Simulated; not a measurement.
Level of theory: DFT PBE, scalar-relativistic, plane waves, PAW. All cells share a 420 eV cutoff and Γ-centred k meshes spaced at most about 0.3 Å⁻¹ (about 0.25 or finer for metals, 2π included). No spin polarisation.

Each guess is relaxed in cell and atoms at zero pressure, on a coarse mesh first where it starts far from rest and then on a converged one. The steps can't lower the symmetry of the start, but it can rise. Energies are static (0 K, no zero-point motion).

Two unrelaxed guesses for Ta3Ge:

A.

```
Ta Ge
1.0
     5.38367    0.00000    0.00000
     0.00000    5.38367    0.00000
     0.00000    0.00000    5.38367
Ta Ge
6 2
Direct
  0.80374 0.50000 0.00000
  0.19626 0.50000 0.00000
  0.00000 0.80374 0.50000
  0.00000 0.19626 0.50000
  0.50000 0.00000 0.80374
  0.50000 0.00000 0.19626
  0.50000 0.50000 0.50000
  0.00000 0.00000 0.00000
```

B.

```
Ta Ge
1.0
     3.28012    0.00000    0.00000
     0.00000    3.28012    0.00000
     0.00000    0.00000    7.57046
Ta Ge
3 1
Direct
  0.00000 0.00000 0.00000
  0.50000 0.50000 0.15656
  0.50000 0.50000 0.84344
  0.00000 0.00000 0.50000
```

Task: Where do they end, and which end is lower?

Result: B ends lower, by 23 meV/atom. A: Pm-3 at 19.5 Å³/atom → Pm-3n (A15 type) at 17.3 Å³/atom; B: P4/mmm at 20.4 Å³/atom → P4/mmm at 17.4 Å³/atom. Counting Ta atoms around Ge (those within 1.25 times the shortest such distance or 1.15 times the sum of covalent radii), the end of A has Ge 12 and the end of B has Ge 10. End of A. Conventional cell: a = 5.175 Å. Ta is surrounded by 2 Ta at 2.59 Å, 4 Ge at 2.89 Å and 8 Ta at 3.17 Å; Ge is surrounded by 12 Ta at 2.89 Å. End of B. Conventional cell: a = 3.422 Å, c = 5.953 Å. Ta on a site of symmetry 4/mmm has 8 Ta at 2.87 Å, 2 Ge at 2.98 Å and 4 Ta at 3.42 Å; around Ta on a site of symmetry 4mm lie 4 Ge at 2.81 Å, 5 Ta at 2.85–2.87 Å, 1 Ta at 3.10 Å and 4 Ta at 3.42 Å; around Ge lie 10 Ta at 2.81–2.98 Å and 4 Ge at 3.42 Å.

Shaken at random and relaxed again, the end of A came back. Shaken at random and relaxed again, the end of B came back. Neither end is the lowest form computed: that has space group P4_2/n (No. 86), is reached from a Materials Project cell and lies 104 meV/atom below the better end. For metals, differences of a few meV/atom aren't resolved. Spin–orbit coupling, which can matter for Ta, is left out. Some structure types and database cells were kept out of the candidates from the start, so a known form may be missing.
